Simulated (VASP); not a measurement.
# MnH2O2 (Pyrochroite) (P-3m1) in VASP: a series of runs

The runs below take MnH2O2 (Pyrochroite) through single point, with PBE.

Program: VASP 6.6.1. These are calculated values, not measurements. Logs are shortened: lines on timing, memory, paths and dates and some standing lists are left out, and cuts for length are marked.

## Step 1: Starting point

The structure is trigonal, space group P-3m1 (No. 164). Conventional cell: a = 3.250 Å, b = 3.250 Å, c = 4.480 Å, α = 90.00°, β = 90.00°, γ = 120.00°. Mn (site symmetry -3m) has 6 O at 2.13 Å as nearest neighbours. Around O (site symmetry 3m) lie 1 H at 0.99 Å. H (site symmetry 3m) is surrounded by 1 O at 0.99 Å.

## Step 2: Single point, PBE, collinear spin, ferromagnetic start

The input, INCAR:

```
  ADDGRID = F
  ALGO = Normal
  EDIFF = 1E-6
  ENCUT = 400
  GGA = PE
  ISIF = 2
  ISMEAR = 0
  ISPIN = 2
  LASPH = T
  LCHARG = F
  LMAXMIX = 4
  LORBIT = 11
  LREAL = F
  LWAVE = F
  MAGMOM = 4 0 0 0 0
  NELM = 100
  PREC = Accurate
  SIGMA = 0.5
```

The input, KPOINTS:

```
k-points
0
Gamma
  5 5 3
```

The input, POSCAR:

```
MnH2O2
1.0
    3.2500000000      0.0000000000      0.0000000000
   -1.6250000000      2.8145825623      0.0000000000
    0.0000000000      0.0000000000      4.4800000000
Mn O H
1 2 2
Direct
    0.0320340000      0.0048070000      0.0073130000
    0.6651600000      0.2989960000      0.7797920000
    0.3278260000      0.6568010000      0.2227110000
    0.6398940000      0.3018500000      0.5609210000
    0.3098290000      0.6458780000      0.4516750000
```

Potentials or basis: VASP PAW PBE potentials, release 64 (Mn_pv, O, H).

Command:

```sh
$ cat potpaw_PBE.64/Mn_pv/POTCAR potpaw_PBE.64/O/POTCAR potpaw_PBE.64/H/POTCAR > POTCAR
$ mpirun -np 1 vasp_std > vasp.out
```

OUTCAR:

```text
EDIFF = 1E-6
   ENCUT = 400
   GGA = PE
   ISIF = 2
   ISMEAR = 0
   ISPIN = 2
   LASPH = T
   LORBIT = 11
   LREAL = F
   NELM = 100
   PREC = Accurate

 Found     38 irreducible k-points:

 Following reciprocal coordinates:
            Coordinates               Weight
  0.000000  0.000000  0.000000      1.000000
  0.200000 -0.000000  0.000000      2.000000
  0.000000  0.200000  0.000000      2.000000
 -0.200000  0.200000  0.000000      2.000000
  0.400000 -0.000000  0.000000      2.000000
  0.000000  0.400000  0.000000      2.000000
   k-points           NKPTS =     38   k-points in BZ     NKDIM =     38   number of bands    NBANDS=     19
   number of dos      NEDOS =    301   number of ions     NIONS =      5
   total plane-waves  NPLWV =  17280
   dimension x,y,z NGX =    24 NGY =   24 NGZ =   30
   dimension x,y,z NGXF=    48 NGYF=   48 NGZF=   60
   ions per type =               1   2   2
   NGX,Y,Z   is equivalent  to a cutoff of  12.28, 12.28, 11.13 a.u.
   NGXF,Y,Z  is equivalent  to a cutoff of  24.55, 24.55, 22.27 a.u.
 SYSTEM =  unknown system
   PREC   = accura    normal or accurate (medium, high low for compatibility)
   ISTART =      0    job   : 0-new  1-cont  2-samecut
   ICHARG =      2    charge: 1-file 2-atom 10-const
   ISPIN  =      2    spin polarized calculation?
   LNONCOLLINEAR =      F non collinear calculations
   LSORBIT =      F    spin-orbit coupling
   LASPH  =      T    aspherical Exc in radial PAW
   ENCUT  =  400.0 eV  29.40 Ry    5.42 a.u.   5.30  5.30  7.31*2*pi/ulx,y,z
   NELM   =    100;   NELMIN=  2; NELMDL= -5     # of ELM steps
   EDIFF  = 0.1E-05   stopping-criterion for ELM
   LREAL  =      F    real-space projection
   EDIFFG = 0.1E-04   stopping-criterion for IOM
   NSW    =      0    number of steps for IOM
   IBRION =     -1    ionic relax: 0-MD 1-quasi-New 2-CG
   NFREE  =      0    steps in history (QN), initial steepest desc. (CG)
   ISIF   =      2    stress and relaxation
   ISYM   =      2    0-nonsym 1-usesym 2-fastsym
   POTIM  = 0.5000    time-step for ionic-motion
   TEBEG  =    0.0;   TEEND  =   0.0 temperature during run
   PSTRESS=    0.0 pullay stress
   NELECT =      27.0000    total number of electrons
   NUPDOWN=      -1.0000    fix difference up-down
   EMIN   =  10.00;   EMAX   =-10.00  energy-range for DOS
   EFERMI =   0.00;   METHOD = LEGACY
   ISMEAR =     0;   SIGMA  =   0.50  broadening in eV -4-tet -1-fermi 0-gaus
   EFERMI_NEDOS =   21; number of points for ismear=-14 and -15
   IALGO  =     38    algorithm
   IMIX   =      4    mixing-type and parameters
     AMIX     =   0.40;   BMIX     =  1.00
     AMIX_MAG =   1.60;   BMIX_MAG =  1.00
  volume/ion in A,a.u.               =       8.20        55.31
  Fermi-wavevector in a.u.,A,eV,Ry     =   1.424528  2.691967 27.610027  2.029280
  Thomas-Fermi vector in A             =   2.545009
   LORBIT       =     11    0 simple, 1 ext, 2 COOP (PROOUT), +10 PAW based schemes
   GGA     = PE    functional components
   LHFCALC =     F    Hartree Fock is set to
   AEXX    =    0.0000 exact exchange contribution
   IVDW    =     0    specifies the selected vdW correction
   LEPSILON=     F    determine dielectric tensor
   LRPA    =     F    only Hartree local field effects (RPA)
 spin polarized calculation
 Gauss-broadening in eV      SIGMA  =   0.50
  energy-cutoff  :      400.00
  volume of cell :       40.98
 maximum number of plane-waves:       757
 NGX is ok and might be reduce to    24
   NGX = 11   NGY = 11   NGZ = 15

 number of electron      27.0000004 magnetization       4.9644443

 Free energy of the ion-electron system (eV)
  ---------------------------------------------------
  ext. energy  EPLUGINS =         0.00000000
  ---------------------------------------------------
  free energy    TOTEN  =       -30.94529939 eV

  energy without entropy =      -30.91089705  energy(sigma->0) =      -30.92809822

 E-fermi :   5.7129     XC(G=0): -10.5060

 val. band max:        5.4336952901   @ k =   0.0000   0.0000   0.0000
 cond. band min:       5.8918006073   @ k =   0.0000   0.0000   0.0000
 fundamental gap:      0.4581053172
 Fermi energy:         5.7129162241

 spin component 1

 k-point     1 :       0.0000    0.0000    0.0000
  band No.  band energies     occupation
      1     -45.0338      1.00000
      2     -44.9437      1.00000
      3     -44.9348      1.00000
      4     -16.7938      1.00000
      5     -15.3554      1.00000
      6      -5.4740      1.00000
[... 109 lines left out ...]
      6      -4.1287      1.00000
[... 11 lines left out ...]
     18      11.3199      0.00000
     19      12.0866      0.00000

 [... further k-points ...]

 spin component 2

 k-point     1 :       0.0000    0.0000    0.0000
  band No.  band energies     occupation
      1     -40.2523      1.00000
      2     -40.1383      1.00000
      3     -40.1343      1.00000
      4     -16.5697      1.00000
      5     -15.1503      1.00000
      6      -5.1243      1.00000
[... 109 lines left out ...]
      6      -3.8443      1.00000
[... 11 lines left out ...]
     18      11.8348      0.00000
     19      13.4927      0.00000

 [... further k-points ...]

------------------------ aborting loop because EDIFF is reached ----------------------------------------

  FORCE on cell =-STRESS in cart. coord.  units (eV):
  Direction    XX          YY          ZZ          XY          YZ          ZX
  --------------------------------------------------------------------------------------
  -------------------------------------------------------------------------------------
  Total        2.3367764      2.1503896     -0.2077188     -0.1565347     -0.1664766      0.1086806
  in kB       91.3592165     84.0721922     -8.1210283     -6.1199220     -6.5086117      4.2490049
  external PRESSURE =      55.7701268 kB  Pullay stress =       0.0000000 kB

 VOLUME and BASIS-vectors are now :
 -----------------------------------------------------------------------------
  energy-cutoff  :      400.00
  volume of cell :       40.98
      direct lattice vectors                 reciprocal lattice vectors
     3.250000000  0.000000000  0.000000000     0.307692308  0.177646237  0.000000000
    -1.625000000  2.814582562  0.000000000     0.000000000  0.355292473  0.000000000
     0.000000000  0.000000000  4.480000000     0.000000000  0.000000000  0.223214286

 POSITION                                       TOTAL-FORCE (eV/Angst)
 -----------------------------------------------------------------------------------
      0.09630      0.01353      0.03276        -0.638773     -0.460761     -0.185953
      1.67590      0.84155      3.49347         0.148787      0.343767     -1.314167
     -0.00187      1.84862      0.99775         0.273115      0.016858      2.992276
      1.58915      0.84958      2.51293         0.115636      0.032151      0.264730
     -0.04261      1.81788      2.02350         0.101235      0.067986     -1.756886
 -----------------------------------------------------------------------------------
    total drift:                               -0.000695     -0.000324      0.000078

  FREE ENERGIE OF THE ION-ELECTRON SYSTEM (eV)
  ---------------------------------------------------
  free  energy   TOTEN  =       -30.9452993894 eV

  energy  without entropy=      -30.9108970489  energy(sigma->0) =      -30.92809822

 total charge

# of ion       s       p       d       tot
------------------------------------------
    1        0.219   6.215   4.983  11.416
    2        1.587   3.581   0.000   5.167
    3        1.586   3.558   0.000   5.143
    4        0.609   0.115   0.000   0.724
    5        0.565   0.091   0.000   0.655
--------------------------------------------------
tot          4.565  13.558   4.983  23.106

 magnetization (x)

# of ion       s       p       d       tot
------------------------------------------
    1        0.028   0.030   4.384   4.442
    2        0.019   0.078   0.000   0.098
    3        0.020   0.079   0.000   0.099
    4        0.007   0.003   0.000   0.010
    5        0.009   0.002   0.000   0.011
--------------------------------------------------
tot          0.083   0.193   4.384   4.660
```

OSZICAR:

```text
N       E                     dE             d eps       ncg     rms          rms(c)
DAV:   1     0.225079994176E+03    0.22508E+03   -0.12984E+04  2888   0.132E+03
DAV:   2    -0.185702432939E+02   -0.24365E+03   -0.23401E+03  3237   0.378E+02
DAV:   3    -0.344035835273E+02   -0.15833E+02   -0.15633E+02  3250   0.107E+02
DAV:   4    -0.346192831307E+02   -0.21570E+00   -0.21515E+00  3237   0.136E+01
DAV:   5    -0.346220017540E+02   -0.27186E-02   -0.27181E-02  3168   0.158E+00    0.181E+01
DAV:   6    -0.313019936390E+02    0.33200E+01   -0.28470E+01  3466   0.488E+01    0.174E+01
DAV:   7    -0.309643968054E+02    0.33760E+00   -0.26835E+00  3092   0.233E+01    0.108E+01
DAV:   8    -0.309581387071E+02    0.62581E-02   -0.30134E-01  3368   0.504E+00    0.575E+00
DAV:   9    -0.309413031792E+02    0.16836E-01   -0.55766E-02  3176   0.233E+00    0.674E-01
DAV:  10    -0.309444122161E+02   -0.31090E-02   -0.24446E-02  3092   0.157E+00    0.355E-01
DAV:  11    -0.309450716851E+02   -0.65947E-03   -0.16638E-03  3059   0.454E-01    0.871E-02
DAV:  12    -0.309452278471E+02   -0.15616E-03   -0.16730E-04  3029   0.137E-01    0.552E-02
DAV:  13    -0.309452853816E+02   -0.57534E-04   -0.53912E-05  2999   0.618E-02    0.161E-02
DAV:  14    -0.309452979091E+02   -0.12528E-04   -0.13846E-05  3128   0.286E-02    0.615E-03
DAV:  15    -0.309452989380E+02   -0.10289E-05   -0.80189E-07  2189   0.932E-03    0.350E-03
DAV:  16    -0.309452993894E+02   -0.45146E-06   -0.50729E-07  2124   0.547E-03
   1 F= -.30945299E+02 E0= -.30928098E+02  d E =-.344023E-01  mag=     4.9645
```

stdout:

```text
POSCAR found type information on POSCAR MnO H
 POSCAR found :  3 types and       5 ions
 scaLAPACK will be used
 LDA part: xc-table for (Slater+PW92), standard interpolation
 POSCAR, INCAR and KPOINTS ok, starting setup
 FFT: planning ... GRIDC
 FFT: planning ... GRID_SOFT
 FFT: planning ... GRID
 WAVECAR not read
 entering main loop
```

Run time: 39 s. Hardware: 1 thread of Intel Xeon 6975P-C (Granite Rapids), shared host; peak memory 0.17 GiB.

The run converged, but some of its settings lie outside the range that counts as converged, so its numbers aren't taken as properties of the crystal.

Results:

* Free energy: -30.9453 eV
* Largest force: 3.005 eV/Å
* Band gap on the k mesh: none (metal or under the smearing width)
* Net moment: 4.96 μB per cell
* Site moments: Mn +4.44; O +0.10; H +0.01 μB
* Valence electrons inside the program's atomic spheres: Mn 11.42; O 5.17, 5.14; H 0.72, 0.66

Caveat: the k mesh is coarse (spacing up to 0.47 Å⁻¹), so the values aren't converged; the cutoff is under 1.25 times the usual one of these potentials, so pressure, stress and relaxed cells hold a basis-set (Pulay) error; a cell with one magnetic atom can't hold antiferromagnetic order, which such compounds often take; semilocal functionals often make such compounds metallic where correlation or magnetic order opens a gap, which also shifts bond lengths.

## Step 3: Single point, PBE, collinear spin, ferromagnetic start

Edit INCAR of step 2 so:

```diff
@@ -17,2 +17,2 @@
   PREC = Accurate
-  SIGMA = 0.5
+  SIGMA = 0.2
```

KPOINTS is that of step 2.

The input, POSCAR:

```
MnH2O2
1.0
    3.2500000000      0.0000000000      0.0000000000
   -1.6250000000      2.8145825623      0.0000000000
    0.0000000000      0.0000000000      4.4800000000
Mn O H
1 2 2
Direct
    0.0000000000      0.0000000000      0.0000000000
    0.6666666667      0.3333333333      0.7740000000
    0.3333333333      0.6666666667      0.2260000000
    0.6666666667      0.3333333333      0.5540000000
    0.3333333333      0.6666666667      0.4460000000
```

Potentials or basis: VASP PAW PBE potentials, release 64 (Mn_pv, O, H).

Command:

```sh
$ cat potpaw_PBE.64/Mn_pv/POTCAR potpaw_PBE.64/O/POTCAR potpaw_PBE.64/H/POTCAR > POTCAR
$ mpirun -np 1 vasp_std > vasp.out
```

OUTCAR:

```text
EDIFF = 1E-6
   ENCUT = 400
   GGA = PE
   ISIF = 2
   ISMEAR = 0
   ISPIN = 2
   LASPH = T
   LORBIT = 11
   LREAL = F
   NELM = 100
   PREC = Accurate

 Found     12 irreducible k-points:

 Following reciprocal coordinates:
            Coordinates               Weight
  0.000000  0.000000  0.000000      1.000000
  0.200000 -0.000000  0.000000      6.000000
  0.400000 -0.000000  0.000000      6.000000
  0.200000  0.200000  0.000000      6.000000
  0.400000  0.200000  0.000000      6.000000
  0.000000  0.000000  0.333333      2.000000
   k-points           NKPTS =     12   k-points in BZ     NKDIM =     12   number of bands    NBANDS=     19
   number of dos      NEDOS =    301   number of ions     NIONS =      5
   total plane-waves  NPLWV =  17280
   dimension x,y,z NGX =    24 NGY =   24 NGZ =   30
   dimension x,y,z NGXF=    48 NGYF=   48 NGZF=   60
   ions per type =               1   2   2
   NGX,Y,Z   is equivalent  to a cutoff of  12.28, 12.28, 11.13 a.u.
[... 344 lines left out ...]
  --------------------------------------------------------------------------------------
  -------------------------------------------------------------------------------------
  Total        1.8078160      1.8078160      0.7383192      0.0000000      0.0000000      0.0000000
  in kB       70.6788445     70.6788445     28.8655185      0.0000000      0.0000000      0.0000000
  external PRESSURE =      56.7410691 kB  Pullay stress =       0.0000000 kB

 VOLUME and BASIS-vectors are now :
 -----------------------------------------------------------------------------
  energy-cutoff  :      400.00
  volume of cell :       40.98
      direct lattice vectors                 reciprocal lattice vectors
     3.250000000  0.000000000  0.000000000     0.307692308  0.177646237  0.000000000
    -1.625000000  2.814582562  0.000000000     0.000000000  0.355292473  0.000000000
     0.000000000  0.000000000  4.480000000     0.000000000  0.000000000  0.223214286

 POSITION                                       TOTAL-FORCE (eV/Angst)
 -----------------------------------------------------------------------------------
      0.00000      0.00000      0.00000        -0.000000     -0.000000      0.000000
      1.62500      0.93819      3.46752         0.000000      0.000000     -1.214733
     -0.00000      1.87639      1.01248        -0.000000     -0.000000      1.214733
      1.62500      0.93819      2.48192        -0.000000     -0.000000      0.345013
     -0.00000      1.87639      1.99808         0.000000      0.000000     -0.345013
 -----------------------------------------------------------------------------------
    total drift:                               -0.000000      0.000000      0.000000

  FREE ENERGIE OF THE ION-ELECTRON SYSTEM (eV)
  ---------------------------------------------------
  free  energy   TOTEN  =       -31.0765325375 eV

  energy  without entropy=      -31.0746267382  energy(sigma->0) =      -31.07557964

 total charge

# of ion       s       p       d       tot
------------------------------------------
    1        0.211   6.204   4.977  11.392
    2        1.584   3.584   0.000   5.168
    3        1.584   3.584   0.000   5.168
    4        0.607   0.114   0.000   0.721
    5        0.607   0.114   0.000   0.721
--------------------------------------------------
tot          4.593  13.599   4.977  23.169

 magnetization (x)

# of ion       s       p       d       tot
------------------------------------------
    1        0.027   0.026   4.430   4.484
    2        0.019   0.081   0.000   0.100
    3        0.019   0.081   0.000   0.100
    4        0.007   0.003   0.000   0.010
    5        0.007   0.003   0.000   0.010
--------------------------------------------------
tot          0.079   0.194   4.430   4.703
```

Wall time 14 s (1 thread of Intel Xeon 6975P-C (Granite Rapids), shared host); peak memory 0.16 GiB.

These settings aren't checked as converged: the numbers below hold their error.

Results:

- Free energy: -31.0765 eV
- Largest force: 1.215 eV/Å
- Band gap on the k mesh: 0.33 eV, indirect (least direct gap 0.46 eV)
- Net moment: 5.00 μB per cell
- Site moments: Mn +4.48; O +0.10; H +0.01 μB
- Valence electrons inside the program's atomic spheres: Mn 11.39; O 5.17; H 0.72

Caveat: the k mesh is coarse (spacing up to 0.47 Å⁻¹), so the values aren't converged; the cutoff is under 1.25 times the usual one of these potentials, so pressure, stress and relaxed cells hold a basis-set (Pulay) error; an odd mesh through Γ misses points on the zone boundary, where band edges often lie; a cell with one magnetic atom can't hold antiferromagnetic order, which such compounds often take; forces of over 1 eV/Å show positions far from the minimum, so gaps and moduli don't describe the material at rest.
